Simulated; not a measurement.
Computed with DFT PBE, scalar-relativistic, plane waves, PAW. All cells share a 420 eV cutoff and Γ-centred k meshes spaced about 0.3 Å⁻¹ or finer (0.25 for metals, 2π included). No spin polarisation.

A search over trial structures of NbH2 gave this relaxed cell.

```cif
data_structure
_symmetry_space_group_name_H-M 'Fm-3m'
_symmetry_Int_Tables_number 225
_cell_length_a 4.5600
_cell_length_b 4.5600
_cell_length_c 4.5600
_cell_angle_alpha 90.000
_cell_angle_beta 90.000
_cell_angle_gamma 90.000
_cell_volume 94.82
loop_
_atom_site_label
_atom_site_type_symbol
_atom_site_symmetry_multiplicity
_atom_site_Wyckoff_symbol
_atom_site_fract_x
_atom_site_fract_y
_atom_site_fract_z
_atom_site_occupancy
Nb1 Nb 4 a 0.00000 0.00000 0.00000 1
H1 H 8 c 0.25000 0.75000 0.75000 1
```

Problem. Does it survive phonon and random-displacement tests?

Solution. As far as tested, yes. The phonons on a 4×4×4 q mesh of the computed 3-atom cell show no imaginary mode. (Phonon run: 16×16×16 k mesh, Gaussian smearing of 0.10 eV.) After random moves of the atoms it relaxes back. The optical modes at Γ run from 1058 to 1262 cm⁻¹, and the highest mode on the mesh lies at 1366 cm⁻¹. The cell is of the fluorite type. Nb has 8 H at 1.97 Å; around H lie 4 Nb at 1.97 Å and 6 H at 2.28 Å. It has the structure into which a cell as deposited in COD relaxes.

Phonons of metals hang on the k mesh and the smearing.

Wall time of the runs, where recorded: PBE cell relaxation (3 runs, 3 atoms), 6 to 7 s each on one thread; PBE phonon run, 4 min on 3 threads. They ran on AMD EPYC 7R43 (Zen 3). Launch command of the longest: `dft run input.yaml --threads 3 --pin off --max-ram 7680MiB --backend cpu --events-out ev --progress --plain --runs-dir out`. The times give a sense of scale, and aren't a controlled comparison. The hosts were shared, and the program was a development build.
